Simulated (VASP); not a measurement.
# Ga2AsP (R3m) in VASP: a series of runs

The runs below take Ga2AsP through single point, with PBEsol.

Program: VASP 6.6.1. These are calculated values, not measurements. Logs are shortened: lines on timing, memory, paths and dates and some standing lists are left out, and cuts for length are marked.

## (1) Starting point

It takes space group R3m (No. 160, trigonal). The conventional cell has a = 3.930 Å, b = 3.930 Å, c = 19.252 Å, α = 90.00°, β = 90.00°, γ = 120.00°. Around As (site symmetry 3m) lie 4 Ga at 2.42 to 2.45 Å. Ga (site symmetry 3m) has 1 P at 2.36 Å and 3 As at 2.42 Å as nearest neighbours. Ga (site symmetry 3m) has 3 P at 2.39 Å and 1 As at 2.45 Å as nearest neighbours. P (site symmetry 3m) is surrounded by 4 Ga at 2.36 to 2.39 Å.

The cell comes from a database or a generator and needn't be the stable form of this composition.

## (2) Single point, PBEsol

Contents of INCAR:

```
SYSTEM = Ga2AsP
PREC     = Accurate       ! precision mode
ENCUT    = 460            ! plane-wave cutoff, eV
EDIFF    = 0.01           ! SCF threshold, eV
ISMEAR   = 0              ! smearing method
SIGMA    = 0.05           ! smearing width, eV
LREAL    = .FALSE.        ! projectors in reciprocal space
LASPH    = .TRUE.         ! aspherical terms in the spheres
NELM     = 100            ! most SCF steps
ALGO     = Normal         ! electronic algorithm
ISIF     = 2              ! what is computed and relaxed
LWAVE    = .FALSE.        ! write WAVECAR
LCHARG   = .FALSE.        ! write CHGCAR
GGA      = PS             ! functional
ADDGRID  = .FALSE.
```

Contents of KPOINTS:

```
regular mesh
0
G
  4 4 4
  0 0 0
```

Contents of POSCAR:

```
Ga2AsP
1.0
    1.9651094380      1.1345564630      6.4172648725
   -1.9651094380      1.1345564630      6.4172648725
    0.0000000000     -2.2691129260      6.4172648725
As Ga P
1 2 1
Direct
    0.8750665300      0.8750665300      0.8750665300
    0.4975089600      0.4975089600      0.4975089600
    0.0024443000      0.0024443000      0.0024443000
    0.3749802200      0.3749802200      0.3749802200
```

Potentials or basis: VASP PAW PBE potentials, release 64 (As, Ga_d, P).

The run is started by

```
> cat potpaw_PBE.64/As/POTCAR potpaw_PBE.64/Ga_d/POTCAR potpaw_PBE.64/P/POTCAR > POTCAR
> mpirun -np 1 vasp_std > vasp.out
```

OUTCAR:

```text
SYSTEM = Ga2AsP
   PREC = Accurate
   ENCUT = 460
   EDIFF = 0.01
   ISMEAR = 0
   LREAL = .FALSE.
   LASPH = .TRUE.
   NELM = 100
   ISIF = 2
   GGA = PS

 Found     13 irreducible k-points:

 Following reciprocal coordinates:
            Coordinates               Weight
  0.000000  0.000000  0.000000      1.000000
  0.250000  0.000000 -0.000000      6.000000
  0.500000  0.000000 -0.000000      3.000000
  0.250000  0.250000 -0.000000      6.000000
  0.500000  0.250000  0.000000     12.000000
 -0.250000  0.250000  0.000000      6.000000
   k-points           NKPTS =     13   k-points in BZ     NKDIM =     13   number of bands    NBANDS=     22
   number of dos      NEDOS =    301   number of ions     NIONS =      4
   total plane-waves  NPLWV = 110592
   dimension x,y,z NGX =    48 NGY =   48 NGZ =   48
   dimension x,y,z NGXF=    96 NGYF=   96 NGZF=   96
   ions per type =               1   2   1
   NGX,Y,Z   is equivalent  to a cutoff of  11.72, 11.72, 11.72 a.u.
   NGXF,Y,Z  is equivalent  to a cutoff of  23.45, 23.45, 23.45 a.u.
 SYSTEM =  Ga2AsP
   PREC   = accura    normal or accurate (medium, high low for compatibility)
   ISTART =      0    job   : 0-new  1-cont  2-samecut
   ICHARG =      2    charge: 1-file 2-atom 10-const
   ISPIN  =      1    spin polarized calculation?
   LNONCOLLINEAR =      F non collinear calculations
   LSORBIT =      F    spin-orbit coupling
   LASPH  =      T    aspherical Exc in radial PAW
   ENCUT  =  460.0 eV  33.81 Ry    5.81 a.u.  11.90 11.90 11.90*2*pi/ulx,y,z
   NELM   =    100;   NELMIN=  2; NELMDL= -5     # of ELM steps
   EDIFF  = 0.1E-01   stopping-criterion for ELM
   LREAL  =      F    real-space projection
   EDIFFG = 0.1E+00   stopping-criterion for IOM
   NSW    =      0    number of steps for IOM
   IBRION =     -1    ionic relax: 0-MD 1-quasi-New 2-CG
   NFREE  =      0    steps in history (QN), initial steepest desc. (CG)
   ISIF   =      2    stress and relaxation
   ISYM   =      2    0-nonsym 1-usesym 2-fastsym
   POTIM  = 0.5000    time-step for ionic-motion
   TEBEG  =    0.0;   TEEND  =   0.0 temperature during run
   PSTRESS=    0.0 pullay stress
   NELECT =      36.0000    total number of electrons
   NUPDOWN=      -1.0000    fix difference up-down
   EMIN   =  10.00;   EMAX   =-10.00  energy-range for DOS
   EFERMI =   0.00;   METHOD = LEGACY
   ISMEAR =     0;   SIGMA  =   0.05  broadening in eV -4-tet -1-fermi 0-gaus
   EFERMI_NEDOS =   21; number of points for ismear=-14 and -15
   IALGO  =     38    algorithm
   IMIX   =      4    mixing-type and parameters
     AMIX     =   0.40;   BMIX     =  1.00
     AMIX_MAG =   1.60;   BMIX_MAG =  1.00
  volume/ion in A,a.u.               =      21.46       144.83
  Fermi-wavevector in a.u.,A,eV,Ry     =   1.225381  2.315633 20.429929  1.501557
  Thomas-Fermi vector in A             =   2.360421
   LORBIT       =      0    0 simple, 1 ext, 2 COOP (PROOUT), +10 PAW based schemes
   GGA     = PS    functional components
   LHFCALC =     F    Hartree Fock is set to
   AEXX    =    0.0000 exact exchange contribution
   IVDW    =     0    specifies the selected vdW correction
   LEPSILON=     F    determine dielectric tensor
   LRPA    =     F    only Hartree local field effects (RPA)
 non-spin polarized calculation
 Gauss-broadening in eV      SIGMA  =   0.05
  energy-cutoff  :      460.00
  volume of cell :       85.84
 maximum number of plane-waves:      1942
   NGX = 23   NGY = 23   NGZ = 23

 number of electron      36.0000000 magnetization

 Free energy of the ion-electron system (eV)
  ---------------------------------------------------
  ext. energy  EPLUGINS =         0.00000000
  ---------------------------------------------------
  free energy    TOTEN  =       -18.80355278 eV

  energy without entropy =      -18.80355278  energy(sigma->0) =      -18.80355278

 E-fermi :   4.4975     XC(G=0):  -9.8826

 val. band max:        4.2548105166   @ k =   0.0000   0.0000   0.0000
 cond. band min:       5.1662329412   @ k =   0.0000   0.0000   0.0000
 fundamental gap:      0.9114224246
 Fermi energy:         4.4975137141

 k-point     1 :       0.0000    0.0000    0.0000
  band No.  band energies     occupation
      1     -10.5670      2.00000
      2     -10.4976      2.00000
      3     -10.4976      2.00000
      4     -10.4276      2.00000
      5     -10.4276      2.00000
      6     -10.4100      2.00000
[... 14 lines left out ...]
     21       7.8565      0.00000
     22       7.8748      0.00000

 k-point     2 :       0.2500    0.0000   -0.0000
  band No.  band energies     occupation
      1     -10.5703      2.00000
      2     -10.5177      2.00000
      3     -10.4824      2.00000
      4     -10.4348      2.00000
      5     -10.4218      2.00000
      6     -10.4135      2.00000
[... 14 lines left out ...]
     21       7.7379      0.00000
     22       9.4031      0.00000

 k-point     3 :       0.5000    0.0000   -0.0000
  band No.  band energies     occupation
      1     -10.5851      2.00000
      2     -10.5298      2.00000
      3     -10.4705      2.00000
      4     -10.4425      2.00000
      5     -10.4232      2.00000
      6     -10.4126      2.00000
[... 14 lines left out ...]
     21       8.8739      0.00000
     22       8.9302      0.00000

 k-point     4 :       0.2500    0.2500   -0.0000
  band No.  band energies     occupation
      1     -10.5721      2.00000
      2     -10.5176      2.00000
      3     -10.4833      2.00000
      4     -10.4352      2.00000
      5     -10.4224      2.00000
      6     -10.4124      2.00000
[... 14 lines left out ...]
     21       8.7534      0.00000
     22       8.7782      0.00000

 k-point     5 :       0.5000    0.2500    0.0000
  band No.  band energies     occupation
      1     -10.5796      2.00000
      2     -10.5344      2.00000
      3     -10.4758      2.00000
      4     -10.4354      2.00000
      5     -10.4239      2.00000
      6     -10.4122      2.00000
[... 14 lines left out ...]
     21       8.3651      0.00000
     22       8.7816      0.00000

 k-point     6 :      -0.2500    0.2500    0.0000
  band No.  band energies     occupation
      1     -10.5788      2.00000
      2     -10.5315      2.00000
      3     -10.4765      2.00000
      4     -10.4350      2.00000
      5     -10.4227      2.00000
      6     -10.4152      2.00000
[... 14 lines left out ...]
     21       8.7992      0.00000
     22       9.7378      0.00000

 [... further k-points ...]

------------------------ aborting loop because EDIFF is reached ----------------------------------------

  FORCE on cell =-STRESS in cart. coord.  units (eV):
  Direction    XX          YY          ZZ          XY          YZ          ZX
  --------------------------------------------------------------------------------------
  -------------------------------------------------------------------------------------
  Total       -4.5820750     -4.5820750     -5.1630342     -0.0000000     -0.0000000      0.0000000
  in kB      -85.5182295    -85.5182295    -96.3610468     -0.0000000     -0.0000000      0.0000000
  external PRESSURE =     -89.1325019 kB  Pullay stress =       0.0000000 kB

 VOLUME and BASIS-vectors are now :
 -----------------------------------------------------------------------------
  energy-cutoff  :      460.00
  volume of cell :       85.84
      direct lattice vectors                 reciprocal lattice vectors
     1.965109438  1.134556463  6.417264872     0.254438756  0.146900284  0.051943209
    -1.965109438  1.134556463  6.417264872    -0.254438756  0.146900284  0.051943209
     0.000000000 -2.269112926  6.417264872     0.000000000 -0.293800568  0.051943209

 POSITION                                       TOTAL-FORCE (eV/Angst)
 -----------------------------------------------------------------------------------
      0.00000      0.00000     16.84660         0.000000      0.000000      0.032792
      0.00000      0.00000      9.57794         0.000000     -0.000000     -0.019508
      0.00000      0.00000      0.04706         0.000000      0.000000     -0.005386
      0.00000      0.00000      7.21904         0.000000      0.000000     -0.007898
 -----------------------------------------------------------------------------------
    total drift:                               -0.000000     -0.000000     -0.008897

  FREE ENERGIE OF THE ION-ELECTRON SYSTEM (eV)
  ---------------------------------------------------
  free  energy   TOTEN  =       -18.8035527790 eV

  energy  without entropy=      -18.8035527790  energy(sigma->0) =      -18.80355278
```

Run time: 50 s. Hardware: 1 thread of AMD EPYC, shared host; peak memory 0.28 GiB.

These settings aren't checked as converged: the numbers below hold their error.

Results:

```
Free energy            : -18.8036 eV
Pressure               : -8.9 GPa
Largest force          : 0.033 eV/Å
Band gap on the k mesh : 0.91 eV, direct
```

Caveat: the k mesh is coarse (spacing up to 0.47 Å⁻¹), so the values aren't converged; the PAW data sets were made with another functional, which shifts forces and pressure a little.

## (3) Single point, PBEsol

INCAR is that of step 2.

KPOINTS is that of step 2.

Contents of POSCAR:

```
Ga2AsP
1.0
    1.9651094380      1.1345564630      6.4172648725
   -1.9651094380      1.1345564630      6.4172648725
    0.0000000000     -2.2691129260      6.4172648725
As Ga P
1 2 1
Direct
    0.8878140000      0.8587490000      0.8719230000
    0.5139120000      0.4620610000      0.5269520000
    0.0102050000      0.0016220000      0.0001780000
    0.3712030000      0.3707640000      0.3937200000
```

Potentials or basis: VASP PAW PBE potentials, release 64 (As, Ga_d, P).

The run is started by

```
> cat potpaw_PBE.64/As/POTCAR potpaw_PBE.64/Ga_d/POTCAR potpaw_PBE.64/P/POTCAR > POTCAR
> mpirun -np 1 vasp_std > vasp.out
```

It took 2.1 min on 1 thread of AMD EPYC, shared host; peak memory 0.31 GiB.

The run converged, but some of its settings lie outside the range that counts as converged, so its numbers aren't taken as properties of the crystal.

Results:

```
Free energy            : -18.6683 eV
Pressure               : -8.2 GPa
Largest force          : 1.554 eV/Å
Band gap on the k mesh : 0.93 eV, direct
```

Caveat: the k mesh is coarse (spacing up to 0.47 Å⁻¹), so the values aren't converged; the PAW data sets were made with another functional, which shifts forces and pressure a little.

## (4) Single point, PBEsol

INCAR, as its differences from that of step 3:

```diff
@@ -3,3 +3,3 @@
 ENCUT    = 460            ! plane-wave cutoff, eV
-EDIFF    = 0.01           ! SCF threshold, eV
+EDIFF    = 0.001          ! SCF threshold, eV
 ISMEAR   = 0              ! smearing method
```

KPOINTS is that of step 3.

Contents of POSCAR:

```
Ga2AsP
1.0
    1.9651094380      1.1345564630      6.4172648725
   -1.9651094380      1.1345564630      6.4172648725
    0.0000000000     -2.2691129260      6.4172648725
As Ga P
1 2 1
Direct
    0.8750665300      0.8750665300      0.8750665300
    0.4975089600      0.4975089600      0.4975089600
    0.0024443000      0.0024443000      0.0024443000
    0.3749802200      0.3749802200      0.3749802200
```

The run is started by

```
> cat potpaw_PBE.64/As/POTCAR potpaw_PBE.64/Ga_d/POTCAR potpaw_PBE.64/P/POTCAR > POTCAR
> mpirun -np 1 vasp_std > vasp.out
```

Wall time 59 s (1 thread of AMD EPYC, shared host); peak memory 0.28 GiB.

The run converged, but some of its settings lie outside the range that counts as converged, so its numbers aren't taken as properties of the crystal.

What came out:

| Quantity | Value |
| --- | --- |
| Free energy | -18.8033 eV |
| Pressure | 0.9 GPa |
| Largest force | 0.031 eV/Å |
| Band gap on the k mesh | 0.91 eV, direct |

Caveat: the k mesh is coarse (spacing up to 0.47 Å⁻¹), so the values aren't converged; the PAW data sets were made with another functional, which shifts forces and pressure a little.

## (5) For comparison

An earlier run on the cell as given: functional PBE; potentials or basis VASP PAW PBE potentials, release 64 (As, Ga_d, P); cutoff 520 eV; k mesh 8 × 8 × 8; occupations fermi-dirac, width 0.05 eV; no spin polarisation.

- Pressure: 2.7 GPa
- Largest force: 0.054 eV/Å
- Band gap on the k mesh: 0.99 eV, direct
